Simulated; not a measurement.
# NbB2 (P6/mmm): further runs, part 2 of 2

Earlier steps stand in the parts before.

### Step 3. Phonons, PBEsol

input.yaml

```yaml
crystal:
  lattice:
    - [3.086, 0.0, 0.0]
    - [-1.543, 2.6725543961, 0.0]
    - [0.0, 0.0, 3.306]
  atoms:
    - { symbol: Nb, position: [0.0, 0.0, 0.0] }
    - { symbol: B, position: [0.6666666667, 0.3333333333, 0.5] }
    - { symbol: B, position: [0.3333333333, 0.6666666667, 0.5] }
hamiltonian:
  xc: pbesol
  pseudopotentials: { kind: paw }
kpoints:
  mp_grid: { grid: [8, 8, 8] }
scf:
  occupations: { method: fermi_dirac, width: 0.05 }
phonons:
  method: dfpt
```

Potentials or basis: built-in PAW.

Command:

```
> dft run input.yaml --threads 2 --pin off --max-ram 5632MiB --backend cpu --events-out ev --progress --plain --runs-dir out
```

Output:

```text
Warning: RAYON_NUM_THREADS=2 ignored (pool sized by the plan → 2); use --threads N
zone centre: on kpoints.mp_grid the ground state, and the responses unless they are solved on pairs of k-points, stand on 105 of the mesh's 512 k-points, reduced under 4 symmetry operations, with k and −k counted as one. Each operation leaves every solved displacement unchanged or reverses it
Engine: dft, aarch64-unknown-linux-gnu
Pseudopotentials: kind: paw
Pseudopotential: Nb, paw, valence charge 13, recommended cutoff 420 eV (normal), Nb.paw
Pseudopotential: B, paw, valence charge 3, recommended cutoff 420 eV (normal), B.paw
Functional definition: PBEsol
  exchange = pbesol_x
  correlation = pbesol_c
Crystal: 3 atoms, lattice volume = 27.266 Å³
Basis set: ecut = 420 eV, 551 PW (Γ), exchange–correlation on 48×48×48 points (8 copies of the dense FFT grid, shifted against one another)
Bands: 14, of which v1, the nominal top of the filled ones, is band 10 counted from 1 (9 counted from 0)
Symmetry: 24 space group operations
k-points: 105 of 512 (irreducible under 4 space group operations, time reversal used)
Non-local potential: Nb, projectors of the file, l = 0: 3, l = 1: 2, l = 2: 2, l = 3: 1
Non-local potential: B, projectors of the file, l = 0: 2, l = 1: 2, l = 2: 1
PAW form: soft (Blöchl's): semilocal exchange-correlation on the pseudo side does not see the compensation charge
PAW frozen core: Nb, regenerated for the run's functional, and the local potential with it (the file was generated under x = pbe(κ = 0.804, μ = 0.2195149727645171), c = pbe(β = 0.06672455060314922))
PAW frozen core: B, regenerated for the run's functional, and the local potential with it (the file was generated under x = pbe(κ = 0.804, μ = 0.2195149727645171), c = pbe(β = 0.06672455060314922))
PAW one-centre angular grid: Nb, 590 points (default); XC on 64 Gauss nodes
PAW one-centre angular grid: B, 110 points (default); XC on 64 Gauss nodes
Initial density: superposition of atomic densities (neutral atoms: chi_scale 0, normalization atom), corrected by the library's trained network
Initial wavefunctions: pseudopotential atomic-orbital guess
Functional: x = pbesol(κ = 0.804, μ = 0.12345679012345678), c = pbesol(β = 0.046)
SCF iter   1: F=—  HF=-4803.165865 eV  |F-HF|=—  |Δ(HF+E_count)|=         —  Δρ=4.21e-3  dr2=5.34e-3  ethr=1.77e-3  ⟨swp⟩=5.7  Hψ=7921  notcnv=0
preconditioner: auto → none  [metal: Δε(μ)=0.024 eV  Ē_g=9.454 eV  σ=0.050 eV  W_gap=0.12  n_scr=8 (ndim 8)  ℏωp=23.6 eV  f_vac=0.000  D(μ)=1.15/eV (n_scr^D=8)  sad-step TF]
SCF iter   2: F=—  HF=-4803.164853 eV  |F-HF|=—  |Δ(HF+E_count)|=   1.01e-3  Δρ=2.78e-3  dr2=2.95e-3  ethr=2.81e-5  ⟨swp⟩=1.3  Hψ=2419  notcnv=0
SCF iter   3: F=—  HF=-4803.164061 eV  |F-HF|=—  |Δ(HF+E_count)|=   7.91e-4  Δρ=6.25e-4  dr2=5.93e-5  ethr=1.56e-5  ⟨swp⟩=2.0  Hψ=1969  notcnv=0
SCF iter   4: F=—  HF=-4803.164038 eV  |F-HF|=—  |Δ(HF+E_count)|=   2.38e-5  Δρ=1.48e-4  dr2=2.28e-6  ethr=3.12e-7  ⟨swp⟩=2.0  Hψ=2437  notcnv=0
SCF iter   5: F=—  HF=-4803.164038 eV  |F-HF|=—  |Δ(HF+E_count)|=   5.33e-8  Δρ=2.84e-5  dr2=1.23e-7  ethr=1.20e-8  ⟨swp⟩=2.4  Hψ=2213  notcnv=0
SCF iter   6: F=—  HF=-4803.164038 eV  |F-HF|=—  |Δ(HF+E_count)|=   5.50e-8  Δρ=3.92e-6  dr2=1.83e-9  ethr=6.47e-10  ⟨swp⟩=2.0  Hψ=2433  notcnv=0
SCF iter   7: F=—  HF=-4803.164038 eV  |F-HF|=—  |Δ(HF+E_count)|=  7.98e-10  Δρ=4.32e-7  dr2=3.50e-11  ethr=9.63e-12  ⟨swp⟩=2.1  Hψ=2448  notcnv=0
SCF iter   8: F=-4803.164038 eV  HF=-4803.164038 eV  |F-HF|=0.00e0  |Δ(HF+E_count)|=  1.64e-11  Δρ=6.96e-8  dr2=1.41e-12  ethr=1.00e-12  ⟨swp⟩=5.5  Hψ=5711  notcnv=0
SCF 1 converged in 8 iterations: F = -4803.164038 eV  dr2 = 1.41e-12
DFPT response loops at Γ: preconditioner auto → Kerker (q_TF=auto, 2.569 Å⁻¹) (partly filled bands, converged f_vac=0.000); β = 1.00, the filter's whole step (`scf.mixing.beta` (0.50) is not read by the response loops under this deck's `scf.mixing.preconditioner`; to damp them name `kerker` or `kerker_dos`, under which they read `scf.mixing.beta`, and type it under 1.00, their step now; both keys bind the ground state too); Broyden in place of MSR1
SCF converged after 8 iterations
Free energy (F): -4803.164038 eV
Harris-Foulkes:  -4803.164038 eV  (|F-HF|=0.00e0)
Internal energy: -4803.155117 eV  (E = F + TS)
E sigma→0 (E₀):  -4803.159577 eV
Entropy (-TS):   -0.008921 eV (-2.974 meV/atom)
Fermi energy:    18.684104 eV
--- Per-component energies (eV) ---
  E_band       = -15.273296
  E_kinetic    = 498.764433
  E_local      = -700.143244  (includes V_loc(G=0)·N_el)
  E_nonlocal   = 142.368361
  E_hartree    = 225.314632
  E_xc         = -241.776766
  E_vxc        = -293.105656  (∫ρ·V_xc dr)
  E_paw        = -3168.494652  (= ΣΔE_a)
  E_vpaw       = -113.786464  (= ΣTr[D̂ρ^β])
  E_aug_tail   = 0.000004  (compensation charges beyond the density's cutoff)
  E_ewald      = -1559.406015
  E_core_change = 0.218131  (= ΣΔE_core)
  E_smearing   = -0.008921  (= −TS)
  E_closure    = 0.000000  (closes the sum)
  Σ components = -4803.164038   (vs F -4803.164038, Δ=0.00e0)
--- Band table (eV; the first three rows and the last of 105) ---
  k-point 0: bands = ["-36.9766", "-13.2029", "-12.7357", "-12.7357", "4.3112", "14.2865", "14.3081", "14.3081", "15.4912", "19.9310", "19.9310", "21.8312", "21.8312", "22.9891"]
  k-point 1: bands = ["-36.9731", "-13.2605", "-12.7312", "-12.7312", "4.5663", "13.4130", "14.4850", "14.4850", "16.2516", "19.0918", "19.0918", "21.2891", "21.2891", "23.0902"]
  k-point 2: bands = ["-36.9645", "-13.3968", "-12.7203", "-12.7203", "5.2609", "12.0141", "15.0093", "15.0093", "17.4520", "17.9266", "17.9266", "20.0120", "20.0120", "23.0352"]
  k-point 104: bands = ["-36.8581", "-13.3949", "-13.3185", "-13.0277", "7.4862", "9.9033", "12.5793", "13.7851", "14.2174", "20.6536", "21.9766", "22.2757", "23.7801", "25.5350"]
--- Phonons (Γ-DFPT): 4 representative perturbations + reference, on 105 of 512 k-points (Σ response iterations 12) ---
  k mesh reduced under 4 symmetry operations, with k and −k counted as one. Each operation leaves every solved displacement unchanged or reverses it
  ASR residual: 5.891e-4 → 0.000e0 eV/Å²; symmetrization residual: 1.280e-6 eV/Å²
  ASR residual per site (eV/Å²): 5.89e-4 2.31e-5 2.31e-5
  Γ frequencies (cm⁻¹): 0.00 0.00 0.00 410.59 410.59 491.87 535.87 816.91 816.91
  non-analytic LO–TO correction: not included (Born effective charges unavailable; polar crystals: no LO–TO splitting at Γ)
```

second_order_force_constants.tsv:

```text
# format = dft-second-order-force-constants/2
# a1_ang = 3.0860000000122523e0 0e0 0e0
# a2_ang = -1.5430000000061261e0 2.6725543960893887e0 0e0
[... 52 lines left out ...]
2	0	0	0	0	0	-5.436543765284976e0	3.506048467648941e-31	-3.437570958515173e-31	4.382560584561177e-31	-5.4365437652849735e0	-2.449627715010057e-16	-3.4649619621686803e-31	-2.449627715010057e-16	-7.802027192133893e0
2	1	0	0	0	1	-1.0546159647554415e1	-4.820816643017294e-31	6.3547128476137055e-31	-5.69732875992953e-31	-1.0546159647554413e1	-2.285712984762485e-16	6.382103851267214e-31	-2.285712984762485e-16	-1.8065637281882732e0
2	2	0	0	0	2	1.5982703412839392e1	1.3147681753683527e-31	-2.9171418890985325e-31	1.3147681753683527e-31	1.5982703412839387e1	4.735340699772543e-16	-2.9171418890985334e-31	4.735340699772543e-16	9.608590920322166e0
```

Wall time 9 s (2 threads of Arm Neoverse V1, shared host); peak memory 0.43 GiB.

Results:

| Item | Value |
| --- | --- |
| Free energy | -4803.1640 eV |
| Band gap on the k mesh | none (metal or under the smearing width) |
| Highest phonon frequency at Γ | 817 cm⁻¹ |

Levels at points of the mesh, in eV from the Fermi level:
```csv
k point,band 5,band 6,band 7,band 8,band 9,band 10,band 11,band 12,band 13,band 14
"(0.00, 0.00, 0.00)",-14.37,-4.40,-4.38,-4.38,-3.19,1.25,1.25,3.15,3.15,4.31
"(0.00, 0.00, -0.50)",-11.99,-8.69,-1.99,-1.99,-1.81,-1.81,-1.23,-1.23,0.60,4.27
"(0.00, -0.50, 0.00)",-10.62,-9.82,-5.31,-4.56,-4.28,0.30,1.72,2.60,3.22,5.99
"(0.00, -0.50, -0.50)",-11.43,-8.21,-6.33,-5.91,-3.42,2.14,2.98,3.59,5.10,5.15
"(-0.50, 0.00, 0.00)",-10.62,-9.82,-5.31,-4.56,-4.28,0.30,1.72,2.60,3.22,5.99
"(-0.50, 0.00, -0.50)",-11.43,-8.21,-6.33,-5.91,-3.42,2.14,2.98,3.59,5.10,5.15
```

Phonon frequencies in cm⁻¹ (negative: imaginary):
| q point | frequencies |
| --- | --- |
| (0.000, 0.000, 0.000) | 0 0 0 411 411 492 536 817 817 |

Caveat: the PAW data sets come from PBE, with cores solved anew for the run's functional, which leaves a small shift of forces and pressure.

### Step 4. Elastic constants, PBEsol

input.yaml, as its differences from that of step 3:

```diff
@@ -16,3 +16,7 @@
   occupations: { method: fermi_dirac, width: 0.05 }
-phonons:
-  method: dfpt
+output:
+  forces: true
+  stress: true
+elastic:
+  mode: relaxed_ion
+  stencil: two_point
```

Command:

```
> dft run input.yaml --threads 2 --pin off --max-ram 5632MiB --backend cpu --events-out ev --progress --plain --runs-dir out
```

It took 19 s on 2 threads of Arm Neoverse V1, shared host; peak memory 0.36 GiB.

The run converged. Its results:

| Quantity | Value |
| --- | --- |
| Free energy | -4803.1640 eV |
| Pressure | 0.4 GPa |
| Band gap on the k mesh | none (metal or under the smearing width) |
| Voigt bulk modulus | 304 GPa |

Stress tensor (GPa, compression positive):
```
0.21 0.00 0.00
0.00 0.21 0.00
0.00 0.00 0.73
```

Levels at points of the mesh, in eV from the Fermi level:
```tsv
k point	band 6	band 7	band 8	band 9	band 10	band 11	band 12	band 13
(0.00, 0.00, 0.00)	-4.40	-4.38	-4.38	-3.19	1.25	1.25	3.15	3.15
(0.00, 0.00, -0.50)	-8.69	-1.99	-1.99	-1.81	-1.81	-1.23	-1.23	0.60
(0.00, -0.50, 0.00)	-9.82	-5.31	-4.56	-4.28	0.30	1.72	2.60	3.22
(0.00, -0.50, -0.50)	-8.21	-6.33	-5.91	-3.42	2.14	2.98	3.59	5.10
```

Elastic tensor in Voigt notation (GPa, in the Cartesian axes of the cell as first typed):
```
598  85 251   0   0   0
 85 598 251   0   0   0
252 252 362   0   0   0
  0   0   0 239   0   0
  0   0   0   0 239   0
  0   0   0   0   0 257
```

Caveat: elastic constants of metals need much finer meshes, so these are rough; the PAW data sets come from PBE, with cores solved anew for the run's functional, which leaves a small shift of forces and pressure.

### Step 5. Density of states, PBEsol

input.yaml, as its differences from that of step 4:

```diff
@@ -16,2 +16,3 @@
   occupations: { method: fermi_dirac, width: 0.05 }
+  n_extra_bands: 7
 output:
@@ -19,4 +20,3 @@
   stress: true
-elastic:
-  mode: relaxed_ion
-  stencil: two_point
+  eigenvalues: true
+  dos: { projected: false, de: 0.05, nscf_kmesh: { grid: [12, 12, 12] } }
```

Command:

```
> dft run input.yaml --threads 2 --pin off --max-ram 5632MiB --backend cpu --events-out ev --progress --plain --runs-dir out
```

Wall time 1.7 s (2 threads of Arm Neoverse V1, shared host); peak memory 0.29 GiB.

Results (log left out):

* Free energy: -4803.1640 eV
* Pressure: 0.4 GPa
* Band gap on the k mesh: none (metal or under the smearing width)
* Density of states at the Fermi level: 0.98 states/eV per cell

Stress tensor (GPa, compression positive):
```
0.21 0.00 0.00
0.00 0.21 0.00
0.00 0.00 0.73
```

Levels at points of the mesh, in eV from the Fermi level:
```tsv
k point	band 6	band 7	band 8	band 9	band 10	band 11	band 12	band 13
(0.00, 0.00, 0.00)	-4.40	-4.38	-4.38	-3.19	1.25	1.25	3.15	3.15
(0.00, 0.00, -0.50)	-8.69	-1.99	-1.99	-1.81	-1.81	-1.23	-1.23	0.60
(0.00, -0.50, 0.00)	-9.82	-5.31	-4.56	-4.28	0.30	1.72	2.60	3.22
(0.00, -0.50, -0.50)	-8.21	-6.33	-5.91	-3.42	2.14	2.98	3.59	5.10
```

States per cell in windows of 1 eV (zero at the Fermi level; states under -8 eV left out):
| from (eV) | total |
| --- | --- |
| -8.0 | 0.70 |
| -7.0 | 1.10 |
| -6.0 | 1.31 |
| -5.0 | 2.15 |
| -4.0 | 1.20 |
| -3.0 | 0.41 |
| -2.0 | 0.30 |
| -1.0 | 0.75 |
| 0.0 | 1.28 |
| 1.0 | 1.44 |
| 2.0 | 1.97 |
| 3.0 | 1.19 |
| 4.0 | 0.82 |
| 5.0 | 1.50 |
| 6.0 | 1.21 |
| 7.0 | 1.50 |

Caveat: the PAW data sets come from PBE, with cores solved anew for the run's functional, which leaves a small shift of forces and pressure.

### Step 6. Overview

| task | spin | k mesh | points for each segment of the path | atoms under strain | gap on the mesh (eV) | pressure (GPa) |
| --- | --- | --- | --- | --- | --- | --- |
| band structure | SOC, no magnetisation | 10 × 10 × 8 | 14 | - | none | 0.5 |
| phonons | off | 8 × 8 × 8 | - | - | none | - |
| elastic constants | off | 8 × 8 × 8 | - | relaxed | none | 0.4 |
| density of states | off | 8 × 8 × 8 | - | - | none | 0.4 |

Alike in all rows: level PBEsol; potentials or basis built-in PAW; cell as given; cutoff (eV) 420; smearing fermi-dirac 0.05 eV.

Every run on the cell as given and a fine mesh finds a metal.

Caveats: the PAW data sets come from PBE, with cores solved anew for the run's functional, which leaves a small shift of forces and pressure; elastic constants of metals need much finer meshes, so these are rough (some runs).

Absolute energies hang on the potentials; compare differences alone.
